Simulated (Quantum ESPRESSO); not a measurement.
Runs of Quantum ESPRESSO 7.5 on NbRu. Symmetry: Pm-3m, No. 221, cubic system. The conventional cell has a = 3.184 Å, b = 3.184 Å, c = 3.184 Å, α = 90.00°, β = 90.00°, γ = 90.00°. Around Ru (site symmetry m-3m) lie 8 Nb at 2.76 Å. Around Nb (site symmetry m-3m) lie 8 Ru at 2.76 Å. 

| task | level | potentials or basis | k mesh | cutoff (eV) | SCF threshold | symmetry | gap on the mesh (eV) | pressure (GPa) | V0 of scaled cells (Å³/atom) | B0 (GPa) |
| --- | --- | --- | --- | --- | --- | --- | --- | --- | --- | --- |
| band structure | PBEsol | GBRV 1.5 PBEsol | 8 × 8 × 8 | 612 | 4e-10 Ry | - | none | -10.1 | - | - |
| equation of state | r2SCAN | SG15 PBE 1.2 | 6 × 6 × 6 | 952 | 1e-08 Ry | off | - | - | 15.75 | (a) |
| single point | PBEsol | GBRV 1.5 PBEsol | 8 × 8 × 8 | 612 | 4e-10 Ry | - | none | -10.1 | - | - |
| equation of state | PBEsol | GBRV 1.5 PBEsol | 8 × 8 × 8 | 612 | 4e-10 Ry | - | - | - | 15.46 | 252 |

Alike in all rows: no spin polarisation; cell as given; smearing fermi-dirac 0.05 eV.

Task: Fill in the values left out.

Result: (a) 254.

Caveats: the potentials were made for another functional, which shifts forces and pressure (some runs).

A k mesh can miss the band edges, and the runs leave out spin-orbit coupling on Nb, Ru.

A gap of «none» marks a metal or a gap under the smearing width.

Wall time of the runs with 2 atoms in the input: PBEsol single point, 9.7 s; PBEsol band structure, 16 s; PBEsol equation of state, 53 s; r2SCAN equation of state, 15 min. They ran on 2 MPI ranks of Arm Neoverse V2. Launch command of the longest: `OMP_NUM_THREADS=1 mpirun -n 2 pw.x -nk 2 -in pw.in > pw.out`. The times give a sense of scale, and aren't a controlled comparison. The hosts were shared, so the times are rough.
